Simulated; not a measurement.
## AlAs under changes of volume

One of the cells (22.675 Å³/atom); the others are scaled copies at fixed shape and fractional positions:

```
As Al
1.0
     0.00000    2.83040    2.83040
     2.83040    0.00000    2.83040
     2.83040    2.83040    0.00000
As Al
1 1
Cartesian
  1.4152 1.4152 1.4152
  0.0000 0.0000 0.0000
```

| Quantity | Value |
| --- | --- |
| Program | unnamed code |
| Functional | revPBE |
| Dispersion | D4 |
| Potentials or basis | all-electron LAPW, scalar-relativistic |
| Cutoff | 257 eV (chosen from the basis error) |
| Basis error allowed | 0.001 eV/atom |
| k mesh | 8 × 8 × 8 |
| Occupations | fermi-dirac, width 0.1 eV |
| Spin | no spin polarisation |

```tsv
volume (Å³/atom)	energy over the lowest point (meV/atom)	pressure (GPa)	gap on the mesh (eV)
21.314	14.28	4.4	1.38
21.768	4.63	2.5	1.42
22.221	0.05	0.8	1.46
22.675	0.00	-0.7	1.50
23.128	4.05	-2.1	1.53
23.582	?	?	?
24.035	22.80	-4.4	1.60
```

Task: What does the run at 23.582 Å³/atom give?

Result: Energy over the lowest point 11.78 meV/atom; pressure -3.3 GPa; gap on the mesh 1.57 eV.

Worked out: A Birch-Murnaghan fit of order 3 (a polynomial in V^(-2/3)) to the other rows has its minimum at 22.45 Å³/atom with B0 = V·E''(V) = 75 GPa and B' = 4.2. It gives 11.78 meV/atom at 23.582 Å³/atom, against the run's 11.78, and -dE/dV = -3.3 GPa, against -3.3. A straight line through the other rows of the gap, of slope 1.83 eV per unit of ln V, gives 1.57 eV, against the run's 1.57.

Energies are extrapolated to zero smearing.

A mesh can miss the band edges. Spin-orbit coupling on As is left out.

Cost: 7 timed runs behind this (revPBE+D4 single point; inputs of 2 atoms) needed 9.8 to 16 s of wall time each (median 11 s), on one thread of Intel Xeon at 2.7 GHz. Launch command: `dft run input.yaml --threads 1 --pin off --max-ram 3072MiB --backend cpu --events-out ev --progress --plain --runs-dir out`. The hosts were shared with other jobs. The program was a development build.
